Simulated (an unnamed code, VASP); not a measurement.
# Cross-check of GaSb between VASP and the unnamed code, part 2 of 3

Wanted: the spread between two codes on one cell, functional and k mesh. The structure shown is the end of the unnamed-code relaxation below.

VASP 6.6.1 and the unnamed code.

So far: Starting point; the unnamed code: relaxation, r2SCAN.

**3. VASP: single point, r2SCAN**

Level of this step: r2SCAN; plane waves and PAW (Ga_d, Sb) (VASP).

The same cell, functional, mesh and smearing now go to VASP, with its own data sets.

Lines of VASP's logs that name or quote its potential files are left out.

INCAR reads:

```
SYSTEM = GaSb
PREC = Accurate
ENCUT = 550
EDIFF = 1E-06
NELM = 120
ISMEAR = 0
SIGMA = 0.02
LREAL = .FALSE.
ALGO = Normal
METAGGA = R2SCAN
LASPH = .TRUE.
NBANDS = 15
LORBIT = 11
LWAVE = .FALSE.
LCHARG = .FALSE.
ISIF = 2
ISYM = 2
GGA_COMPAT = .FALSE.
EFERMI = MIDGAP
LMIXTAU = .TRUE.
KPAR = 2
```

POSCAR reads:

```
GaSb
1.0
    0.0000000000      3.1283302328      3.0140786501
    3.1283302328      0.0000000000      3.0140786501
    3.1283302328      3.1283302328      0.0000000000
Ga Sb
1 1
Direct
    0.0000070440      0.0000070440      0.0000158260
    0.7500070440      0.7500070440      0.7500158260
```

KPOINTS reads:

```
Points of the shifted mesh
1728
Reciprocal
 0.0416666667  0.0416666667  0.0416666667 1
 0.0416666667  0.0416666667  0.1250000000 1
 0.0416666667  0.0416666667  0.2083333333 1
 0.0416666667  0.0416666667  0.2916666667 1
 0.0416666667  0.0416666667  0.3750000000 1
 0.0416666667  0.0416666667  0.4583333333 1
 0.0416666667  0.0416666667  0.5416666667 1
 0.0416666667  0.0416666667  0.6250000000 1
 0.0416666667  0.0416666667  0.7083333333 1
 0.0416666667  0.0416666667  0.7916666667 1
 0.0416666667  0.0416666667  0.8750000000 1
 0.0416666667  0.0416666667  0.9583333333 1
 0.0416666667  0.1250000000  0.0416666667 1
 0.0416666667  0.1250000000  0.1250000000 1
 0.0416666667  0.1250000000  0.2083333333 1
 0.0416666667  0.1250000000  0.2916666667 1
 0.0416666667  0.1250000000  0.3750000000 1
 0.0416666667  0.1250000000  0.4583333333 1
 0.0416666667  0.1250000000  0.5416666667 1
 0.0416666667  0.1250000000  0.6250000000 1
 0.0416666667  0.1250000000  0.7083333333 1
 0.0416666667  0.1250000000  0.7916666667 1
 0.0416666667  0.1250000000  0.8750000000 1
 0.0416666667  0.1250000000  0.9583333333 1
 0.0416666667  0.2083333333  0.0416666667 1
 0.0416666667  0.2083333333  0.1250000000 1
 0.0416666667  0.2083333333  0.2083333333 1
 0.0416666667  0.2083333333  0.2916666667 1
 0.0416666667  0.2083333333  0.3750000000 1
 0.0416666667  0.2083333333  0.4583333333 1
 0.0416666667  0.2083333333  0.5416666667 1
 0.0416666667  0.2083333333  0.6250000000 1
 0.0416666667  0.2083333333  0.7083333333 1
 0.0416666667  0.2083333333  0.7916666667 1
 0.0416666667  0.2083333333  0.8750000000 1
 0.0416666667  0.2083333333  0.9583333333 1
 0.0416666667  0.2916666667  0.0416666667 1
 0.0416666667  0.2916666667  0.1250000000 1
 0.0416666667  0.2916666667  0.2083333333 1
 0.0416666667  0.2916666667  0.2916666667 1
 0.0416666667  0.2916666667  0.3750000000 1
 0.0416666667  0.2916666667  0.4583333333 1
 0.0416666667  0.2916666667  0.5416666667 1
 0.0416666667  0.2916666667  0.6250000000 1
 0.0416666667  0.2916666667  0.7083333333 1
 0.0416666667  0.2916666667  0.7916666667 1
 0.0416666667  0.2916666667  0.8750000000 1
 0.0416666667  0.2916666667  0.9583333333 1
 0.0416666667  0.3750000000  0.0416666667 1
 0.0416666667  0.3750000000  0.1250000000 1
 0.0416666667  0.3750000000  0.2083333333 1
 0.0416666667  0.3750000000  0.2916666667 1
 0.0416666667  0.3750000000  0.3750000000 1
 0.0416666667  0.3750000000  0.4583333333 1
 0.0416666667  0.3750000000  0.5416666667 1
 0.0416666667  0.3750000000  0.6250000000 1
 0.0416666667  0.3750000000  0.7083333333 1
 0.0416666667  0.3750000000  0.7916666667 1
 0.0416666667  0.3750000000  0.8750000000 1
 0.0416666667  0.3750000000  0.9583333333 1
 0.0416666667  0.4583333333  0.0416666667 1
 0.0416666667  0.4583333333  0.1250000000 1
 0.0416666667  0.4583333333  0.2083333333 1
 0.0416666667  0.4583333333  0.2916666667 1
 0.0416666667  0.4583333333  0.3750000000 1
 0.0416666667  0.4583333333  0.4583333333 1
 0.0416666667  0.4583333333  0.5416666667 1
 0.0416666667  0.4583333333  0.6250000000 1
 0.0416666667  0.4583333333  0.7083333333 1
 0.0416666667  0.4583333333  0.7916666667 1
 0.0416666667  0.4583333333  0.8750000000 1
 0.0416666667  0.4583333333  0.9583333333 1
 0.0416666667  0.5416666667  0.0416666667 1
 0.0416666667  0.5416666667  0.1250000000 1
 0.0416666667  0.5416666667  0.2083333333 1
 0.0416666667  0.5416666667  0.2916666667 1
 0.0416666667  0.5416666667  0.3750000000 1
 0.0416666667  0.5416666667  0.4583333333 1
 0.0416666667  0.5416666667  0.5416666667 1
 0.0416666667  0.5416666667  0.6250000000 1
 0.0416666667  0.5416666667  0.7083333333 1
 0.0416666667  0.5416666667  0.7916666667 1
 0.0416666667  0.5416666667  0.8750000000 1
 0.0416666667  0.5416666667  0.9583333333 1
 0.0416666667  0.6250000000  0.0416666667 1
 0.0416666667  0.6250000000  0.1250000000 1
 0.0416666667  0.6250000000  0.2083333333 1
 0.0416666667  0.6250000000  0.2916666667 1
 0.0416666667  0.6250000000  0.3750000000 1
 0.0416666667  0.6250000000  0.4583333333 1
 0.0416666667  0.6250000000  0.5416666667 1
 0.0416666667  0.6250000000  0.6250000000 1
 0.0416666667  0.6250000000  0.7083333333 1
 0.0416666667  0.6250000000  0.7916666667 1
 0.0416666667  0.6250000000  0.8750000000 1
 0.0416666667  0.6250000000  0.9583333333 1
 0.0416666667  0.7083333333  0.0416666667 1
 0.0416666667  0.7083333333  0.1250000000 1
 0.0416666667  0.7083333333  0.2083333333 1
 0.0416666667  0.7083333333  0.2916666667 1
 0.0416666667  0.7083333333  0.3750000000 1
 0.0416666667  0.7083333333  0.4583333333 1
 0.0416666667  0.7083333333  0.5416666667 1
 0.0416666667  0.7083333333  0.6250000000 1
 0.0416666667  0.7083333333  0.7083333333 1
 0.0416666667  0.7083333333  0.7916666667 1
 0.0416666667  0.7083333333  0.8750000000 1
 0.0416666667  0.7083333333  0.9583333333 1
 0.0416666667  0.7916666667  0.0416666667 1
 0.0416666667  0.7916666667  0.1250000000 1
 0.0416666667  0.7916666667  0.2083333333 1
 0.0416666667  0.7916666667  0.2916666667 1
[... 1390 lines left out ...]
 0.8750000000  0.4583333333  0.1250000000 1
 0.8750000000  0.4583333333  0.2083333333 1
 0.8750000000  0.4583333333  0.2916666667 1
 0.8750000000  0.4583333333  0.3750000000 1
 0.8750000000  0.4583333333  0.4583333333 1
 0.8750000000  0.4583333333  0.5416666667 1
 0.8750000000  0.4583333333  0.6250000000 1
 0.8750000000  0.4583333333  0.7083333333 1
 0.8750000000  0.4583333333  0.7916666667 1
 0.8750000000  0.4583333333  0.8750000000 1
 0.8750000000  0.4583333333  0.9583333333 1
 0.8750000000  0.5416666667  0.0416666667 1
 0.8750000000  0.5416666667  0.1250000000 1
 0.8750000000  0.5416666667  0.2083333333 1
 0.8750000000  0.5416666667  0.2916666667 1
 0.8750000000  0.5416666667  0.3750000000 1
 0.8750000000  0.5416666667  0.4583333333 1
 0.8750000000  0.5416666667  0.5416666667 1
 0.8750000000  0.5416666667  0.6250000000 1
 0.8750000000  0.5416666667  0.7083333333 1
 0.8750000000  0.5416666667  0.7916666667 1
 0.8750000000  0.5416666667  0.8750000000 1
 0.8750000000  0.5416666667  0.9583333333 1
 0.8750000000  0.6250000000  0.0416666667 1
 0.8750000000  0.6250000000  0.1250000000 1
 0.8750000000  0.6250000000  0.2083333333 1
 0.8750000000  0.6250000000  0.2916666667 1
 0.8750000000  0.6250000000  0.3750000000 1
 0.8750000000  0.6250000000  0.4583333333 1
 0.8750000000  0.6250000000  0.5416666667 1
 0.8750000000  0.6250000000  0.6250000000 1
 0.8750000000  0.6250000000  0.7083333333 1
 0.8750000000  0.6250000000  0.7916666667 1
 0.8750000000  0.6250000000  0.8750000000 1
 0.8750000000  0.6250000000  0.9583333333 1
 0.8750000000  0.7083333333  0.0416666667 1
 0.8750000000  0.7083333333  0.1250000000 1
 0.8750000000  0.7083333333  0.2083333333 1
 0.8750000000  0.7083333333  0.2916666667 1
 0.8750000000  0.7083333333  0.3750000000 1
 0.8750000000  0.7083333333  0.4583333333 1
 0.8750000000  0.7083333333  0.5416666667 1
 0.8750000000  0.7083333333  0.6250000000 1
 0.8750000000  0.7083333333  0.7083333333 1
 0.8750000000  0.7083333333  0.7916666667 1
 0.8750000000  0.7083333333  0.8750000000 1
 0.8750000000  0.7083333333  0.9583333333 1
 0.8750000000  0.7916666667  0.0416666667 1
 0.8750000000  0.7916666667  0.1250000000 1
 0.8750000000  0.7916666667  0.2083333333 1
 0.8750000000  0.7916666667  0.2916666667 1
 0.8750000000  0.7916666667  0.3750000000 1
 0.8750000000  0.7916666667  0.4583333333 1
 0.8750000000  0.7916666667  0.5416666667 1
 0.8750000000  0.7916666667  0.6250000000 1
 0.8750000000  0.7916666667  0.7083333333 1
 0.8750000000  0.7916666667  0.7916666667 1
 0.8750000000  0.7916666667  0.8750000000 1
 0.8750000000  0.7916666667  0.9583333333 1
 0.8750000000  0.8750000000  0.0416666667 1
 0.8750000000  0.8750000000  0.1250000000 1
 0.8750000000  0.8750000000  0.2083333333 1
 0.8750000000  0.8750000000  0.2916666667 1
 0.8750000000  0.8750000000  0.3750000000 1
 0.8750000000  0.8750000000  0.4583333333 1
 0.8750000000  0.8750000000  0.5416666667 1
 0.8750000000  0.8750000000  0.6250000000 1
 0.8750000000  0.8750000000  0.7083333333 1
 0.8750000000  0.8750000000  0.7916666667 1
 0.8750000000  0.8750000000  0.8750000000 1
 0.8750000000  0.8750000000  0.9583333333 1
 0.8750000000  0.9583333333  0.0416666667 1
 0.8750000000  0.9583333333  0.1250000000 1
 0.8750000000  0.9583333333  0.2083333333 1
 0.8750000000  0.9583333333  0.2916666667 1
 0.8750000000  0.9583333333  0.3750000000 1
 0.8750000000  0.9583333333  0.4583333333 1
 0.8750000000  0.9583333333  0.5416666667 1
 0.8750000000  0.9583333333  0.6250000000 1
 0.8750000000  0.9583333333  0.7083333333 1
 0.8750000000  0.9583333333  0.7916666667 1
 0.8750000000  0.9583333333  0.8750000000 1
 0.8750000000  0.9583333333  0.9583333333 1
 0.9583333333  0.0416666667  0.0416666667 1
 0.9583333333  0.0416666667  0.1250000000 1
 0.9583333333  0.0416666667  0.2083333333 1
 0.9583333333  0.0416666667  0.2916666667 1
 0.9583333333  0.0416666667  0.3750000000 1
 0.9583333333  0.0416666667  0.4583333333 1
 0.9583333333  0.0416666667  0.5416666667 1
 0.9583333333  0.0416666667  0.6250000000 1
 0.9583333333  0.0416666667  0.7083333333 1
 0.9583333333  0.0416666667  0.7916666667 1
 0.9583333333  0.0416666667  0.8750000000 1
 0.9583333333  0.0416666667  0.9583333333 1
 0.9583333333  0.1250000000  0.0416666667 1
 0.9583333333  0.1250000000  0.1250000000 1
 0.9583333333  0.1250000000  0.2083333333 1
 0.9583333333  0.1250000000  0.2916666667 1
 0.9583333333  0.1250000000  0.3750000000 1
 0.9583333333  0.1250000000  0.4583333333 1
 0.9583333333  0.1250000000  0.5416666667 1
 0.9583333333  0.1250000000  0.6250000000 1
 0.9583333333  0.1250000000  0.7083333333 1
 0.9583333333  0.1250000000  0.7916666667 1
 0.9583333333  0.1250000000  0.8750000000 1
 0.9583333333  0.1250000000  0.9583333333 1
 0.9583333333  0.2083333333  0.0416666667 1
 0.9583333333  0.2083333333  0.1250000000 1
 0.9583333333  0.2083333333  0.2083333333 1
 0.9583333333  0.2083333333  0.2916666667 1
 0.9583333333  0.2083333333  0.3750000000 1
 0.9583333333  0.2083333333  0.4583333333 1
 0.9583333333  0.2083333333  0.5416666667 1
 0.9583333333  0.2083333333  0.6250000000 1
 0.9583333333  0.2083333333  0.7083333333 1
 0.9583333333  0.2083333333  0.7916666667 1
 0.9583333333  0.2083333333  0.8750000000 1
 0.9583333333  0.2083333333  0.9583333333 1
 0.9583333333  0.2916666667  0.0416666667 1
 0.9583333333  0.2916666667  0.1250000000 1
 0.9583333333  0.2916666667  0.2083333333 1
 0.9583333333  0.2916666667  0.2916666667 1
 0.9583333333  0.2916666667  0.3750000000 1
 0.9583333333  0.2916666667  0.4583333333 1
 0.9583333333  0.2916666667  0.5416666667 1
 0.9583333333  0.2916666667  0.6250000000 1
 0.9583333333  0.2916666667  0.7083333333 1
 0.9583333333  0.2916666667  0.7916666667 1
 0.9583333333  0.2916666667  0.8750000000 1
 0.9583333333  0.2916666667  0.9583333333 1
 0.9583333333  0.3750000000  0.0416666667 1
 0.9583333333  0.3750000000  0.1250000000 1
 0.9583333333  0.3750000000  0.2083333333 1
 0.9583333333  0.3750000000  0.2916666667 1
 0.9583333333  0.3750000000  0.3750000000 1
 0.9583333333  0.3750000000  0.4583333333 1
 0.9583333333  0.3750000000  0.5416666667 1
 0.9583333333  0.3750000000  0.6250000000 1
 0.9583333333  0.3750000000  0.7083333333 1
 0.9583333333  0.3750000000  0.7916666667 1
 0.9583333333  0.3750000000  0.8750000000 1
 0.9583333333  0.3750000000  0.9583333333 1
 0.9583333333  0.4583333333  0.0416666667 1
 0.9583333333  0.4583333333  0.1250000000 1
 0.9583333333  0.4583333333  0.2083333333 1
 0.9583333333  0.4583333333  0.2916666667 1
 0.9583333333  0.4583333333  0.3750000000 1
 0.9583333333  0.4583333333  0.4583333333 1
 0.9583333333  0.4583333333  0.5416666667 1
 0.9583333333  0.4583333333  0.6250000000 1
 0.9583333333  0.4583333333  0.7083333333 1
 0.9583333333  0.4583333333  0.7916666667 1
 0.9583333333  0.4583333333  0.8750000000 1
 0.9583333333  0.4583333333  0.9583333333 1
 0.9583333333  0.5416666667  0.0416666667 1
 0.9583333333  0.5416666667  0.1250000000 1
 0.9583333333  0.5416666667  0.2083333333 1
 0.9583333333  0.5416666667  0.2916666667 1
 0.9583333333  0.5416666667  0.3750000000 1
 0.9583333333  0.5416666667  0.4583333333 1
 0.9583333333  0.5416666667  0.5416666667 1
 0.9583333333  0.5416666667  0.6250000000 1
 0.9583333333  0.5416666667  0.7083333333 1
 0.9583333333  0.5416666667  0.7916666667 1
 0.9583333333  0.5416666667  0.8750000000 1
 0.9583333333  0.5416666667  0.9583333333 1
 0.9583333333  0.6250000000  0.0416666667 1
 0.9583333333  0.6250000000  0.1250000000 1
 0.9583333333  0.6250000000  0.2083333333 1
 0.9583333333  0.6250000000  0.2916666667 1
 0.9583333333  0.6250000000  0.3750000000 1
 0.9583333333  0.6250000000  0.4583333333 1
 0.9583333333  0.6250000000  0.5416666667 1
 0.9583333333  0.6250000000  0.6250000000 1
 0.9583333333  0.6250000000  0.7083333333 1
 0.9583333333  0.6250000000  0.7916666667 1
 0.9583333333  0.6250000000  0.8750000000 1
 0.9583333333  0.6250000000  0.9583333333 1
 0.9583333333  0.7083333333  0.0416666667 1
 0.9583333333  0.7083333333  0.1250000000 1
 0.9583333333  0.7083333333  0.2083333333 1
 0.9583333333  0.7083333333  0.2916666667 1
 0.9583333333  0.7083333333  0.3750000000 1
 0.9583333333  0.7083333333  0.4583333333 1
 0.9583333333  0.7083333333  0.5416666667 1
 0.9583333333  0.7083333333  0.6250000000 1
 0.9583333333  0.7083333333  0.7083333333 1
 0.9583333333  0.7083333333  0.7916666667 1
 0.9583333333  0.7083333333  0.8750000000 1
 0.9583333333  0.7083333333  0.9583333333 1
 0.9583333333  0.7916666667  0.0416666667 1
 0.9583333333  0.7916666667  0.1250000000 1
 0.9583333333  0.7916666667  0.2083333333 1
 0.9583333333  0.7916666667  0.2916666667 1
 0.9583333333  0.7916666667  0.3750000000 1
 0.9583333333  0.7916666667  0.4583333333 1
 0.9583333333  0.7916666667  0.5416666667 1
 0.9583333333  0.7916666667  0.6250000000 1
 0.9583333333  0.7916666667  0.7083333333 1
 0.9583333333  0.7916666667  0.7916666667 1
 0.9583333333  0.7916666667  0.8750000000 1
 0.9583333333  0.7916666667  0.9583333333 1
 0.9583333333  0.8750000000  0.0416666667 1
 0.9583333333  0.8750000000  0.1250000000 1
 0.9583333333  0.8750000000  0.2083333333 1
 0.9583333333  0.8750000000  0.2916666667 1
 0.9583333333  0.8750000000  0.3750000000 1
 0.9583333333  0.8750000000  0.4583333333 1
 0.9583333333  0.8750000000  0.5416666667 1
 0.9583333333  0.8750000000  0.6250000000 1
 0.9583333333  0.8750000000  0.7083333333 1
 0.9583333333  0.8750000000  0.7916666667 1
 0.9583333333  0.8750000000  0.8750000000 1
 0.9583333333  0.8750000000  0.9583333333 1
 0.9583333333  0.9583333333  0.0416666667 1
 0.9583333333  0.9583333333  0.1250000000 1
 0.9583333333  0.9583333333  0.2083333333 1
 0.9583333333  0.9583333333  0.2916666667 1
 0.9583333333  0.9583333333  0.3750000000 1
 0.9583333333  0.9583333333  0.4583333333 1
 0.9583333333  0.9583333333  0.5416666667 1
 0.9583333333  0.9583333333  0.6250000000 1
 0.9583333333  0.9583333333  0.7083333333 1
 0.9583333333  0.9583333333  0.7916666667 1
 0.9583333333  0.9583333333  0.8750000000 1
 0.9583333333  0.9583333333  0.9583333333 1
```

PAW data sets: Ga_d and Sb (PBE family, release 64).

The run is started by

```console
$ mpirun -np 2 vasp_std
```

What it wrote:

```text
[banner, memory and clock lines left out]
running    2 mpi-ranks, on    1 nodes
 distrk:  each k-point on    1 cores,    2 groups
 distr:  one band on    1 cores,    1 groups

 POSCAR found type information on POSCAR GaSb
 POSCAR found :  2 types and       2 ions
|                                                                             |
|               ----> ADVICE to this user running VASP <----                  |
|                                                                             |
|     You enforced a specific xc type in the INCAR file but a different       |
|     [... a line on the potential file left out ...]
|     I HOPE YOU KNOW WHAT YOU ARE DOING!                                     |
|                                                                             |

 LDA part: xc-table for (None), standard interpolation
 POSCAR, INCAR and KPOINTS ok, starting setup
 FFT: planning ... GRIDC
 FFT: planning ... GRID_SOFT
 FFT: planning ... GRID
 WAVECAR not read
 entering main loop
       N       E                     dE             d eps       ncg     rms          rms(c)
DAV:   1     0.532793060440E+02    0.53279E+02   -0.91679E+03 52414   0.155E+03
DAV:   2    -0.327936357677E+02   -0.86073E+02   -0.83020E+02 60212   0.322E+02
DAV:   3    -0.393227127634E+02   -0.65291E+01   -0.65053E+01 62179   0.713E+01
DAV:   4    -0.394378011428E+02   -0.11509E+00   -0.11507E+00 63316   0.106E+01
DAV:   5    -0.394404143079E+02   -0.26132E-02   -0.26131E-02 67428   0.141E+00    0.279E+00
DAV:   6    -0.375519159628E+02    0.18885E+01   -0.40170E-01 54983   0.100E+01    0.194E+00
DAV:   7    -0.376381991185E+02   -0.86283E-01   -0.38007E-01 55683   0.715E+00    0.604E-01
DAV:   8    -0.375764596176E+02    0.61740E-01   -0.25373E-01 52092   0.497E+00    0.180E-01
DAV:   9    -0.375895618932E+02   -0.13102E-01   -0.13867E-02 63607   0.102E+00    0.210E-01
DAV:  10    -0.375910437687E+02   -0.14819E-02   -0.23908E-03 57097   0.500E-01    0.391E-01
DAV:  11    -0.375944011281E+02   -0.33574E-02   -0.14973E-02 54878   0.940E-01    0.694E-02
DAV:  12    -0.375930364435E+02    0.13647E-02   -0.14326E-03 64818   0.313E-01    0.789E-02
DAV:  13    -0.375941560164E+02   -0.11196E-02   -0.37455E-04 57174   0.174E-01    0.705E-02
DAV:  14    -0.375944028575E+02   -0.24684E-03   -0.74546E-04 53793   0.191E-01    0.222E-02
DAV:  15    -0.375944885361E+02   -0.85679E-04   -0.81040E-05 63278   0.785E-02    0.705E-03
DAV:  16    -0.375945409149E+02   -0.52379E-04   -0.62263E-05 54360   0.565E-02    0.697E-03
DAV:  17    -0.375945413835E+02   -0.46851E-06   -0.10692E-06 58278   0.970E-03
   1 F= -.37594541E+02 E0= -.37594541E+02  d E =-.381179E-91
```

Hardware: 2 MPI ranks of Intel Xeon Platinum 8488C (Sapphire Rapids), shared host.

[end of part 2 of 3]

[Lines on the potential files, build, host, timing and source positions are cut from VASP's logs without a mark.]

[Logs are printed without paths, hosts, clocks, repeated set-up lines and the standing remarks that a program may print on its own settings, such as how far it seeks lower states.]

[Hosts, paths, dates, database ids (printed as entryN), source tags and the programs' standing remarks are cut or masked in the printed files.]

[VASP runs that did not converge can be left out without a line of their own.]
